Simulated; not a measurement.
# Mg2Ge (Fm-3m): reference runs

How does Mg2Ge come out in PBEsol? The cell is run as given.

Program: an electronic-structure code. These are calculated values, not measurements. Logs are shortened: lines on timing, memory, paths and dates and some standing lists are left out, and cuts for length are marked.

**1. The crystal as given**

The structure is cubic, space group Fm-3m (No. 225). The conventional cell has a = 6.378 Å, b = 6.378 Å, c = 6.378 Å, α = 90.00°, β = 90.00°, γ = 90.00°. Around Ge (site symmetry m-3m) lie 8 Mg at 2.76 Å. Mg (site symmetry -43m) has 4 Ge at 2.76 Å as nearest neighbours.

**2. Single point, PBEsol**

input.yaml

```yaml
crystal:
  lattice:
    - [0.0, 3.189, 3.189]
    - [3.189, 0.0, 3.189]
    - [3.189, 3.189, 0.0]
  atoms:
    - { symbol: Ge, position: [0.0, 0.0, 0.0] }
    - { symbol: Mg, position: [0.75, 0.75, 0.75] }
    - { symbol: Mg, position: [0.25, 0.25, 0.25] }
kpoints:
  mp_grid: { grid: [7, 7, 7] }
scf:
  occupations: { method: fermi_dirac, width: 0.05 }
hamiltonian:
  xc: pbesol
  pseudopotentials: { kind: all_electron, lapw: { basis_error: 0.001 } }
output:
  forces: true
  stress: true
  eigenvalues: true
  populations: true
```

Potentials or basis: all-electron LAPW, scalar-relativistic.

Command:

```console
dft run input.yaml --threads 2 --pin off --max-ram 8192MiB --backend cpu --events-out ev --progress --plain --runs-dir out
```

Standard output:

```text
Warning: RAYON_NUM_THREADS=2 ignored (pool sized by the plan → 2); use --threads N
Ge: projections on atomic orbitals take those of the free atom 1s2 2s2 2p6 3s2 3p6 3d10 4s2 4p2, of charge +0.00 (hamiltonian.pseudopotentials.projection_atoms)
Mg: projections on atomic orbitals take those of the free atom 1s2 2s2 2p6 3s2, of charge +0.00 (hamiltonian.pseudopotentials.projection_atoms)
LAPW: plane waves up to 7.158 Å⁻¹, error target 1.0e-3 eV per atom; small_component_spin mean_spin; Mg in spheres of 1.288 Å, 10 of its electrons in bands, Dirac shells []; Ge in spheres of 1.474 Å, 22 of its electrons in bands, Dirac shells [] (how accurate: hamiltonian.pseudopotentials.lapw.basis_error, Limitations)
Engine: dft, aarch64-unknown-linux-gnu
Pseudopotentials: kind: all_electron
Pseudopotential: Ge, LAPW, valence charge 22, lapw/all_electron/scalar/gaussian/Ge, Koelling and Harmon's equation, gaussian nucleus
Pseudopotential: Mg, LAPW, valence charge 10, lapw/all_electron/scalar/gaussian/Mg, Koelling and Harmon's equation, gaussian nucleus
Functional definition: PBEsol
  exchange = pbesol_x
  correlation = pbesol_c
Crystal: 3 atoms, lattice volume = 64.862 Å³
Basis set: ecut = 195.22481427491599 eV, 411 PW (Γ), exchange–correlation at level 2
Bands: 26, of which v1, the nominal top of the filled ones, is band 21 counted from 1 (20 counted from 0)
Symmetry: 48 space group operations
Space group: Fm-3m (ITA 225), of the structure as read, at distance tolerance 4.0e-5 Å
k-points: 20 of 343
Non-local potential: Ge, projectors of the file, none
Non-local potential: Mg, projectors of the file, none
Initial density: superposition of atomic densities (chi_scale 0.1, normalization cell, long waves kept (reshape's long-wave potential 0.00 eV rms))
Initial wavefunctions: plane waves of lowest kinetic energy (no species holds an atomic orbital)
Functional: x = pbesol(κ = 0.804, μ = 0.12345679012345678), c = pbesol(β = 0.046)
iter 1 solved again at ethr=3.54e-3 eV; its pass at ethr=1.00e-1 eV (dr2=1.49e0 eV) is discarded
SCF iter   1: F=—  HF=-67955.460808 eV  |F-HF|=—  |Δ(HF+E_count)|=         —  Δρ=3.06e-2  dr2=1.49e0  ethr=3.54e-3  ⟨swp⟩=2.0  Hψ=3507  notcnv=0
preconditioner: auto → none  [insulator: Δε(μ)=0.913 eV  Ē_g=8.335 eV  σ=0.050 eV  W_gap=1.00  n_scr=14 (ndim 8)  ℏωp=13.0 eV  f_vac=0.010  D(μ)=0.00/eV (n_scr^D=0)  ε∞_Penn≈3.4]
iter 2 solved again at ethr=7.39e-5 eV; its pass at ethr=3.54e-3 eV (dr2=3.10e-2 eV) is discarded
SCF iter   2: F=—  HF=-67954.992082 eV  |F-HF|=—  |Δ(HF+E_count)|=   4.69e-1  Δρ=6.39e-3  dr2=3.10e-2  ethr=7.39e-5  ⟨swp⟩=2.1  Hψ=2676  notcnv=0
SCF iter   3: F=—  HF=-67954.977872 eV  |F-HF|=—  |Δ(HF+E_count)|=         —  Δρ=3.13e-3  dr2=1.05e-2  ethr=7.38e-5  ⟨swp⟩=2.0  Hψ=1482  notcnv=0
the basis was enlarged: its passes take 91.5 KiB over the memory plan, 2 of 2 planned eigensolver slots
SCF iter   4: F=—  HF=-67954.975372 eV  |F-HF|=—  |Δ(HF+E_count)|=   2.50e-3  Δρ=8.05e-4  dr2=3.24e-4  ethr=2.51e-5  ⟨swp⟩=2.0  Hψ=1482  notcnv=0
SCF iter   5: F=—  HF=-67954.974844 eV  |F-HF|=—  |Δ(HF+E_count)|=   5.28e-4  Δρ=9.25e-5  dr2=3.69e-6  ethr=7.71e-7  ⟨swp⟩=2.0  Hψ=1482  notcnv=0
SCF iter   6: F=—  HF=-67954.974846 eV  |F-HF|=—  |Δ(HF+E_count)|=   1.39e-6  Δρ=1.22e-5  dr2=8.43e-8  ethr=8.79e-9  ⟨swp⟩=2.7  Hψ=1505  notcnv=0
SCF iter   7: F=-67954.974846 eV  HF=-67954.974846 eV  |F-HF|=7.57e-10  |Δ(HF+E_count)|=   5.28e-8  Δρ=1.36e-6  dr2=8.23e-10  ethr=2.01e-10  ⟨swp⟩=2.9  Hψ=1529  notcnv=0
SCF 1 converged in 7 iterations: F = -67954.974846 eV  dr2 = 8.23e-10
SCF converged after 7 iterations
Free energy (F): -67954.974846 eV
Harris-Foulkes:  -67954.974846 eV  (|F-HF|=7.57e-10)
Internal energy: -67954.973791 eV  (E = F + TS)
E sigma→0 (E₀):  -67954.974318 eV
Entropy (-TS):   -0.001054 eV (-0.351 meV/atom)
Fermi energy:    7.248732 eV
--- Per-component energies (eV) ---
  E_band       = -1766.214519
  E_kinetic    = 69157.001144
  E_xc         = -3000.004713
  E_electrostatic = -134111.970221  (all electrons and nuclei)
  E_smearing   = -0.001054  (= −TS)
  E_closure    = 0.000000  (closes the sum)
  E_atoms      = -67945.781401  (free atoms, spherical and without spin; not in F)
  Σ components = -67954.974846   (vs F -67954.974846, Δ=0.00e0)
  Basis errors (estimates in eV, not in F): energy 3.7e-4 per atom: plane waves 3.5e-4 (2.0e-4 summed), levels above the bands 3.8e-46, relativity 1.7e-9, radial functions 2.4e-5, core shells 2.9e-14; eigenvalues (radial functions only) 3.1e-6; not estimated: angular momenta, meshes, grids; target (lapw.basis_error) 1.0e-3; muffin-tin radii Mg 1.288 Å, Ge 1.474 Å
--- Forces (eV/Å), atoms counted from 1 ---
  atom   1  Ge    -0.00000000    -0.00000000     0.00000000
  atom   2  Mg    -0.00000000     0.00000000    -0.00000000
  atom   3  Mg     0.00000000    -0.00000000     0.00000000
  max |Σ_I F_I| component: 3.47e-18 eV/Å
--- Stress (GPa, compression-positive) ---
       -0.387567       0.000000      -0.000000
        0.000000      -0.387567      -0.000000
       -0.000000      -0.000000      -0.387567
  P = ⅓ Tr σ = -0.3876 GPa (-3.876 kbar)
--- Band table (eV; the first three rows and the last of 20) ---
  k-point 0: bands = ["-155.2321", "-102.5380", "-102.5380", "-102.5380", "-68.5904", "-68.5874", "-35.5438", "-35.5438", "-35.5438", "-35.5298", "-35.5298", "-35.5298", "-16.5132", "-16.5132", "-16.5132", "-16.4955", "-16.4955", "-2.6117", "7.1531", "7.1531", "7.1531", "8.1507", "9.9745", "9.9745", "9.9745", "13.2587"]
  k-point 1: bands = ["-155.2321", "-102.5380", "-102.5380", "-102.5380", "-68.5903", "-68.5876", "-35.5432", "-35.5432", "-35.5432", "-35.5306", "-35.5305", "-35.5305", "-16.5132", "-16.5130", "-16.5130", "-16.4954", "-16.4954", "-2.4424", "5.5506", "6.9566", "6.9566", "8.7793", "10.3112", "10.3112", "10.6267", "12.3514"]
  k-point 2: bands = ["-155.2321", "-102.5380", "-102.5380", "-102.5380", "-68.5898", "-68.5880", "-35.5414", "-35.5412", "-35.5412", "-35.5327", "-35.5325", "-35.5325", "-16.5132", "-16.5126", "-16.5126", "-16.4953", "-16.4953", "-1.9829", "3.7169", "6.6363", "6.6363", "8.4527", "10.3174", "10.3174", "12.1667", "12.6876"]
  k-point 19: bands = ["-155.2321", "-102.5380", "-102.5380", "-102.5380", "-68.5890", "-68.5888", "-35.5466", "-35.5454", "-35.5390", "-35.5350", "-35.5287", "-35.5276", "-16.5132", "-16.5125", "-16.5112", "-16.4957", "-16.4948", "-0.9272", "3.3238", "3.4797", "4.8759", "9.0727", "10.8100", "11.4364", "11.6883", "14.6132"]
--- Löwdin populations: 3 sites ---
  site symbol       q [e]
     0     Ge     34.3138
     1     Mg     10.6794
     2     Mg     10.6794
  spilling = 0.005846 (of n_electrons = 56.000000)
```

It took 3.1 s on 2 threads of Arm Neoverse V2, shared host; peak memory 0.26 GiB.

What came out:

```
Free energy            : -67954.9748 eV
Pressure               : -0.4 GPa
Band gap on the k mesh : 0.22 eV, indirect (least direct gap 1.00 eV)
Loewdin charges        : Ge -2.31; Mg +1.32 e
```

Caveat: the atomic charges don't sum to the cell's charge; an odd mesh through Γ misses points on the zone boundary, where band edges often lie.
